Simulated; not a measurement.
# SiRu (Pm-3m): further runs

One crystal, SiRu, is run at these levels: PBEsol; tasks: band structure.

Program: an electronic-structure code. These are calculated values, not measurements. Logs are shortened: lines on timing, memory, paths and dates and some standing lists are left out, and cuts for length are marked.

### 1 The crystal as given

It takes space group Pm-3m (No. 221, cubic). The conventional cell has a = 2.916 Å, b = 2.916 Å, c = 2.916 Å, α = 90.00°, β = 90.00°, γ = 90.00°. Around Ru (site symmetry m-3m) lie 8 Si at 2.53 Å. Si (site symmetry m-3m) is surrounded by 8 Ru at 2.53 Å.

The cell comes from a database or a generator and needn't be the stable form of this composition.

### 2 Band structure, PBEsol

input.yaml

```yaml
crystal:
  lattice:
    - [2.91612407, 0.0, 0.0]
    - [0.0, 2.91612407, 0.0]
    - [0.0, 0.0, 2.91612407]
  atoms:
    - { symbol: Ru, position: [0.0, 0.0, 0.0] }
    - { symbol: Si, position: [0.5, 0.5, 0.5] }
kpoints:
  mp_grid: { grid: [7, 7, 7] }
  band_path:
    path:
      - [0.0, 0.0, 0.0]
      - [0.0, 0.5, 0.0]
      - [0.5, 0.5, 0.0]
      - [0.0, 0.0, 0.0]
      - [0.5, 0.5, 0.5]
      - [0.0, 0.5, 0.0]
    npoints: 12
scf:
  occupations: { method: fermi_dirac, width: 0.05 }
hamiltonian:
  xc: pbesol
  pseudopotentials: { kind: all_electron, lapw: { basis_error: 0.001 } }
output:
  forces: true
  stress: true
  eigenvalues: true
```

Potentials or basis: all-electron LAPW, scalar-relativistic.

On the command line:

```sh
$ dft run input.yaml --threads 1 --pin off --max-ram 3072MiB --backend cpu --events-out ev --progress --plain --runs-dir out
```

Output:

```text
Warning: RAYON_NUM_THREADS=1 ignored (pool sized by the plan → 1); use --threads N
LAPW: plane waves up to 8.098 Å⁻¹, error target 1.0e-3 eV per atom; small_component_spin mean_spin; Si in spheres of 1.127 Å, 12 of its electrons in bands, Dirac shells []; Ru in spheres of 1.398 Å, 26 of its electrons in bands, Dirac shells [] (how accurate: hamiltonian.pseudopotentials.lapw.basis_error, Limitations)
Engine: dft, aarch64-unknown-linux-gnu
Pseudopotentials: kind: all_electron
Pseudopotential: Ru, LAPW, valence charge 26, lapw/all_electron/scalar/gaussian/Ru, Koelling and Harmon's equation, gaussian nucleus
Pseudopotential: Si, LAPW, valence charge 12, lapw/all_electron/scalar/gaussian/Si, Koelling and Harmon's equation, gaussian nucleus
Functional definition: PBEsol
  exchange = pbesol_x
  correlation = pbesol_c
Crystal: 2 atoms, lattice volume = 24.798 Å³
Basis set: ecut = 249.86045146357998 eV, 251 PW (Γ), exchange–correlation at level 2
Bands: 23, of which v1, the nominal top of the filled ones, is band 19 counted from 1 (18 counted from 0)
Symmetry: 48 space group operations
Space group: Pm-3m (ITA 221), of the structure as read, at distance tolerance 2.9e-5 Å
k-points: 20 of 343
Non-local potential: Ru, projectors of the file, none
Non-local potential: Si, projectors of the file, none
Initial density: superposition of atomic densities (chi_scale 0.1, normalization cell, long waves kept (reshape's long-wave potential 0.00 eV rms))
Initial wavefunctions: plane waves of lowest kinetic energy (no species holds an atomic orbital)
Functional: x = pbesol(κ = 0.804, μ = 0.12345679012345678), c = pbesol(β = 0.046)
iter 1 solved again at ethr=1.00e-3 eV; its pass at ethr=1.00e-1 eV (dr2=3.80e-1 eV) is discarded
SCF iter   1: F=—  HF=-131113.095179 eV  |F-HF|=—  |Δ(HF+E_count)|=         —  Δρ=4.08e-2  dr2=3.82e-1  ethr=1.00e-3  ⟨swp⟩=2.2  Hψ=3031  notcnv=0
preconditioner: auto → none  [insulator: Δε(μ)=0.139 eV  Ē_g=9.070 eV  σ=0.050 eV  W_gap=0.57  n_scr=6 (ndim 8)  ℏωp=25.8 eV  f_vac=0.000  D(μ)=0.57/eV (n_scr^D=0)  ε∞_Penn≈9.1]
SCF iter   2: F=—  HF=-131113.198200 eV  |F-HF|=—  |Δ(HF+E_count)|=   1.03e-1  Δρ=5.72e-2  dr2=1.32e0  ethr=1.00e-3  ⟨swp⟩=3.0  Hψ=1520  notcnv=0
iter 3 solved again at ethr=6.43e-5 eV; its pass at ethr=1.00e-3 eV (dr2=2.44e-2 eV) is discarded
SCF iter   3: F=—  HF=-131112.388855 eV  |F-HF|=—  |Δ(HF+E_count)|=   8.09e-1  Δρ=1.05e-2  dr2=2.43e-2  ethr=6.43e-5  ⟨swp⟩=2.0  Hψ=2267  notcnv=0
SCF iter   4: F=—  HF=-131112.371703 eV  |F-HF|=—  |Δ(HF+E_count)|=         —  Δρ=1.72e-3  dr2=1.05e-3  ethr=6.40e-5  ⟨swp⟩=2.0  Hψ=1337  notcnv=0
the basis was enlarged: its passes take 847.3 KiB over the memory plan, 1 of 1 planned eigensolver slots
SCF iter   5: F=—  HF=-131112.370739 eV  |F-HF|=—  |Δ(HF+E_count)|=   9.64e-4  Δρ=5.14e-4  dr2=6.94e-5  ethr=2.77e-6  ⟨swp⟩=2.0  Hψ=1302  notcnv=0
SCF iter   6: F=—  HF=-131112.370695 eV  |F-HF|=—  |Δ(HF+E_count)|=   4.33e-5  Δρ=5.05e-5  dr2=4.41e-7  ethr=1.83e-7  ⟨swp⟩=2.0  Hψ=1302  notcnv=0
SCF iter   7: F=-131112.370695 eV  HF=-131112.370695 eV  |F-HF|=2.27e-8  |Δ(HF+E_count)|=   8.09e-8  Δρ=7.62e-6  dr2=1.24e-8  ethr=1.16e-9  ⟨swp⟩=2.3  Hψ=1321  notcnv=0
SCF 1 converged in 7 iterations: F = -131112.370695 eV  dr2 = 1.24e-8
NSCF: frozen V_eff on 61 k-points
SCF converged after 7 iterations
Free energy (F): -131112.370695 eV
Harris-Foulkes:  -131112.370695 eV  (|F-HF|=2.27e-8)
Internal energy: -131112.362638 eV  (E = F + TS)
E sigma→0 (E₀):  -131112.366667 eV
Entropy (-TS):   -0.008057 eV (-4.028 meV/atom)
Fermi energy:    21.589204 eV
--- Per-component energies (eV) ---
  E_band       = -3141.516279
  E_kinetic    = 136035.593319
  E_xc         = -4135.631221
  E_electrostatic = -263012.324736  (all electrons and nuclei)
  E_smearing   = -0.008057  (= −TS)
  E_closure    = 0.000000  (closes the sum)
  E_atoms      = -131095.057009  (free atoms, spherical and without spin; not in F)
  Σ components = -131112.370695   (vs F -131112.370695, Δ=0.00e0)
  Basis errors (estimates in eV, not in F): energy 2.8e-4 per atom: plane waves 2.4e-4 (1.3e-4 summed), levels above the bands 6.3e-63, relativity 1.7e-8, radial functions 3.3e-5, core shells 2.8e-7; eigenvalues (radial functions only) 1.8e-6; not estimated: angular momenta, meshes, grids; target (lapw.basis_error) 1.0e-3; muffin-tin radii Si 1.127 Å, Ru 1.398 Å
--- Forces (eV/Å), atoms counted from 1 ---
  atom   1  Ru    -0.00000000     0.00000000     0.00000000
  atom   2  Si     0.00000000    -0.00000000    -0.00000000
  max |Σ_I F_I| component: 5.92e-31 eV/Å
--- Stress (GPa, compression-positive) ---
       -0.518390       0.000000       0.000000
        0.000000      -0.518390       0.000000
        0.000000       0.000000      -0.518390
  P = ⅓ Tr σ = -0.5184 GPa (-5.184 kbar)
--- Band table (eV; the first three rows and the last of 20) ---
  k-point 0: bands = ["-247.8967", "-247.8967", "-247.8542", "-247.8542", "-247.8542", "-112.6447", "-68.9334", "-68.9334", "-68.9334", "-51.1104", "-21.0662", "-21.0662", "-21.0662", "8.5494", "16.5542", "16.5542", "20.8306", "20.8306", "20.8306", "24.4028", "24.4028", "24.4028", "31.1794"]
  k-point 1: bands = ["-247.8967", "-247.8967", "-247.8542", "-247.8542", "-247.8542", "-112.6447", "-68.9337", "-68.9334", "-68.9334", "-51.1061", "-21.1206", "-21.0615", "-21.0615", "8.9452", "16.5473", "16.7137", "20.1265", "20.1265", "20.8915", "23.2517", "25.3963", "25.3963", "30.2618"]
  k-point 2: bands = ["-247.8967", "-247.8967", "-247.8542", "-247.8542", "-247.8542", "-112.6446", "-68.9345", "-68.9333", "-68.9333", "-51.0964", "-21.2413", "-21.0507", "-21.0507", "10.0693", "15.8376", "17.1097", "19.0874", "19.0874", "21.0324", "22.3342", "27.3531", "27.3531", "28.5466"]
  k-point 19: bands = ["-247.8967", "-247.8967", "-247.8542", "-247.8542", "-247.8542", "-112.6443", "-68.9348", "-68.9348", "-68.9348", "-51.0471", "-21.2689", "-21.2674", "-21.2674", "14.1060", "14.8295", "14.8295", "19.5547", "21.6638", "21.6638", "22.8221", "25.0799", "25.0799", "28.6602"]
```

Run time: 12 s. Hardware: 1 thread of Arm Neoverse N1, shared host; peak memory 0.25 GiB.

Results:

```yaml
Free_energy: -131112.3707 eV
Pressure: -0.5 GPa
Band_gap_along_the_path: none (metal or under the smearing width)
```

Levels at the corners of the path, in eV from the Fermi level:
```csv
point,band 16,band 17,band 18,band 19,band 20,band 21,band 22,band 23
Γ,-5.04,-0.76,-0.76,-0.76,2.81,2.81,2.81,9.59
X,-4.05,-3.20,-3.20,-0.42,1.31,5.58,9.09,9.09
M,-4.10,-4.10,-2.35,-2.35,0.81,3.49,4.58,6.15
Γ,-5.04,-0.76,-0.76,-0.76,2.81,2.81,2.81,9.59
R,-6.97,-3.00,0.92,0.92,2.93,2.93,2.93,6.64
X,-4.05,-3.20,-3.20,-0.42,1.31,5.58,9.09,9.09
```

Caveat: the k mesh is thin for a metal, which can move the energy by tens of meV per atom.

### 3 Band structure, PBEsol, spin-orbit coupling, no magnetisation

Changes to input.yaml since step 2:

```diff
@@ -24,2 +24,5 @@
   pseudopotentials: { kind: all_electron, lapw: { basis_error: 0.001 } }
+magnetization:
+  noncollinear: true
+  spin_orbit: true
 output:
```

Potentials or basis: all-electron LAPW, relativistic spinors.

On the command line:

```sh
$ dft run input.yaml --threads 1 --pin off --max-ram 3072MiB --backend cpu --events-out ev --progress --plain --runs-dir out
```

Output:

```text
Warning: RAYON_NUM_THREADS=1 ignored (pool sized by the plan → 1); use --threads N
LAPW: plane waves up to 8.098 Å⁻¹, error target 1.0e-3 eV per atom; Dirac's equation on spinors; Si in spheres of 1.127 Å, 12 of its electrons in bands; Ru in spheres of 1.398 Å, 26 of its electrons in bands (how accurate: hamiltonian.pseudopotentials.lapw.basis_error, Limitations)
Engine: dft, aarch64-unknown-linux-gnu
Pseudopotentials: kind: all_electron
Pseudopotential: Ru, LAPW, valence charge 26, lapw/all_electron/dirac/gaussian/Ru, Dirac's equation, gaussian nucleus
Pseudopotential: Si, LAPW, valence charge 12, lapw/all_electron/dirac/gaussian/Si, Dirac's equation, gaussian nucleus
Functional definition: PBEsol
[... 48 lines left out ...]
--- Forces (eV/Å), atoms counted from 1 ---
  atom   1  Ru    -0.00000000     0.00000000     0.00000000
  atom   2  Si     0.00000000    -0.00000000     0.00000000
  max |Σ_I F_I| component: 1.26e-28 eV/Å
--- Stress (GPa, compression-positive) ---
       -0.513443       0.000000       0.000000
        0.000000      -0.513443       0.000000
        0.000000       0.000000      -0.513443
  P = ⅓ Tr σ = -0.5134 GPa (-5.134 kbar)
--- Band table (eV; the first three rows and the last of 20) ---
  k-point 0: bands = ["-250.3959", "-250.3959", "-250.3959", "-250.3959", "-246.0767", "-246.0767", "-246.0767", "-246.0767", "-246.0516", "-246.0516", "-112.6445", "-112.6445", "-69.3650", "-69.3650", "-68.7195", "-68.7195", "-68.7195", "-68.7195", "-51.0898", "-51.0898", "-23.4064", "-23.4064", "-19.9932", "-19.9932", "-19.9932", "-19.9932", "8.5499", "8.5499", "16.5525", "16.5525", "16.5525", "16.5525", "20.7639", "20.7639", "20.7639", "20.7639", "20.9819", "20.9819", "24.2267", "24.2267", "24.4863", "24.4863", "24.4863", "24.4863", "31.1829", "31.1829"]
  k-point 1: bands = ["-250.3959", "-250.3959", "-250.3959", "-250.3959", "-246.0767", "-246.0767", "-246.0767", "-246.0767", "-246.0516", "-246.0516", "-112.6444", "-112.6444", "-69.3651", "-69.3651", "-68.7198", "-68.7198", "-68.7195", "-68.7195", "-51.0855", "-51.0855", "-23.4189", "-23.4189", "-20.0310", "-20.0310", "-19.9880", "-19.9880", "8.9456", "8.9456", "16.5453", "16.5453", "16.7117", "16.7117", "20.0612", "20.0612", "20.1863", "20.1863", "20.9098", "20.9098", "23.2517", "23.2517", "25.3075", "25.3075", "25.4833", "25.4833", "30.2643", "30.2643"]
  k-point 2: bands = ["-250.3959", "-250.3959", "-250.3959", "-250.3959", "-246.0767", "-246.0767", "-246.0767", "-246.0767", "-246.0516", "-246.0516", "-112.6444", "-112.6444", "-69.3653", "-69.3653", "-68.7203", "-68.7203", "-68.7195", "-68.7195", "-51.0758", "-51.0758", "-23.4483", "-23.4483", "-20.1132", "-20.1132", "-19.9762", "-19.9762", "10.0694", "10.0694", "15.8360", "15.8360", "17.1063", "17.1063", "19.0262", "19.0262", "19.1475", "19.1475", "21.0430", "21.0430", "22.3419", "22.3419", "27.2631", "27.2631", "27.4404", "27.4404", "28.5478", "28.5478"]
  k-point 19: bands = ["-250.3959", "-250.3959", "-250.3959", "-250.3959", "-246.0767", "-246.0767", "-246.0767", "-246.0767", "-246.0516", "-246.0516", "-112.6441", "-112.6441", "-69.3664", "-69.3664", "-68.7210", "-68.7210", "-68.7210", "-68.7210", "-51.0264", "-51.0264", "-23.5755", "-23.5755", "-20.2126", "-20.2126", "-20.2115", "-20.2115", "14.1044", "14.1044", "14.8087", "14.8087", "14.8503", "14.8503", "19.5539", "19.5539", "21.5905", "21.5905", "21.7173", "21.7173", "22.8300", "22.8300", "24.9993", "24.9993", "25.1618", "25.1618", "28.6523", "28.6523"]
```

bands.tsv:

```text
[... 73 lines left out ...]
```

Run time: 1.8 min. Hardware: 1 thread of Arm Neoverse N1, shared host; peak memory 0.44 GiB.

What came out:

| Quantity | Value |
| --- | --- |
| Free energy | -131133.8881 eV |
| Pressure | -0.5 GPa |
| Band gap along the path | none (metal or under the smearing width) |

Levels at the corners of the path, in eV from the Fermi level:
```
point  band 36  band 37  band 38  band 39  band 40  band 41
    Γ    -0.84    -0.63    -0.63     2.62     2.62     2.88
    X    -3.16    -0.43    -0.43     1.30     1.30     5.56
    M    -2.42    -2.31    -2.31     0.79     0.79     3.49
    Γ    -0.84    -0.63    -0.63     2.62     2.62     2.88
    R     0.90     0.90     0.90     2.52     2.52     3.09
    X    -3.16    -0.43    -0.43     1.30     1.30     5.56
```

Caveat: the k mesh is thin for a metal, which can move the energy by tens of meV per atom.
